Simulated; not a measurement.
Ta3Sb from LDA upwards

The starting cell is an entry of the Crystallography Open Database (1970):

```xyz
8
Lattice="5.2650 0.0000 0.0000 0.0000 5.2650 0.0000 0.0000 0.0000 5.2650" Properties=species:S:1:pos:R:3 pbc="T T T"
Ta    1.3162    0.0000    2.6325
Ta    2.6325    3.9487    0.0000
Ta    3.9487    0.0000    2.6325
Ta    2.6325    1.3162    0.0000
Ta    0.0000    2.6325    3.9487
Ta    0.0000    2.6325    1.3162
Sb    0.0000    0.0000    0.0000
Sb    2.6325    2.6325    2.6325
```

Atoms and cell were relaxed at zero pressure with plane-wave PAW DFT (one set of PAW datasets, made under PBE, for all functionals; 420 eV, r2SCAN 500 eV; 6×6×6 Γ-centred mesh, fermi-dirac occupations of width 0.100 eV; no spin polarisation, no spin-orbit coupling, no dispersion correction), keeping the symmetry (Pm-3n, No. 223).

Four functionals were used, LDA, PBEsol, PBE and r2SCAN. Their relaxed conventional cells, unnamed:

```csv
run,a (Å),volume (Å³/atom)
A,5.200,17.58
B,5.298,18.59
C,5.239,17.98
D,5.270,18.30
```

Task: Which run is LDA's and which PBE's?

Result: A is LDA, which overbinds and gives the smallest cell, and B is PBE, as a rule the largest. Of the two between, C is PBEsol and D is r2SCAN, an order that varies from crystal to crystal. Formation energies in eV an atom: LDA -0.149, PBEsol -0.153, PBE -0.097, r2SCAN -0.163.

Caveats: each relaxation keeps the start's symmetry, so a distorted cell may lie lower; computed cells are at 0 K with fixed nuclei; no spin-orbit coupling, which moves formation energies of heavy elements; formation energies are at zero smearing against the elements' usual phases under the same functional, gases as free molecules, uncorrected.

Timing: 5 timed runs behind this (inputs of 8 atoms) took 26 to 63 s of wall time each (median 36 s), on 2 threads of Intel Xeon Platinum 8488C (Sapphire Rapids). Launch command: `dft run input.yaml --threads 2 --pin off --max-ram 5632MiB --backend cpu --events-out ev --progress --plain --runs-dir out`. The hosts were shared with other jobs. The program was a development build.
